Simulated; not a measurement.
## Which state of YNi2 comes out lowest in this cell?

The cell (6 atoms) is YNi2 as an experimental structure (space group Fd-3m). Source: COD entry 4031652; the sample's temperature and pressure aren't taken into account, and it need not be the stable phase.

```
Y Ni
1.0
     0.00000    3.57700    3.57700
     3.57700    0.00000    3.57700
     3.57700    3.57700    0.00000
Y Ni
2 4
Direct
  0.50000 0.50000 0.50000
  0.75000 0.75000 0.75000
  0.12500 0.12500 0.12500
  0.62500 0.12500 0.12500
  0.12500 0.12500 0.62500
  0.12500 0.62500 0.12500
```

Numbers behind element symbols give the atom's place in this list.

All numbers below come from DFT, r2SCAN, PAW, plane waves, scalar-relativistic in a development build ahead of 0.2.0.

```json
{
  "Plane-wave cutoff": "500 eV",
  "k-point mesh": "5×5×5 (Γ-centred)",
  "Occupations": "Fermi–Dirac smearing, 0.1 eV"
}
```

“Lowest” means lowest among the runs made in this cell.

In a plain SCF nothing is tried after convergence.

Q: The cell was converged 5 times from various starts and settings. Describe the lowest state found.

A: Non-magnetic, no gap on the k-mesh.

Machine: 2 threads of x86-64 server CPU, with other jobs on the host.

Q: Estimate the wall time and peak memory of the run “parallel moments, plain SCF [Ni3 2.00, Ni4 2.00, Ni5 2.00, Ni6 2.00 μB]” on this machine.

A: 49 s, 0.76 GiB (25 iterations, 10 k-points after symmetry).

Of two timed runs behind this (inputs of 6 atoms), the shorter took 49 s of wall time and the longer 66 s, on 2 threads (processor not recorded).
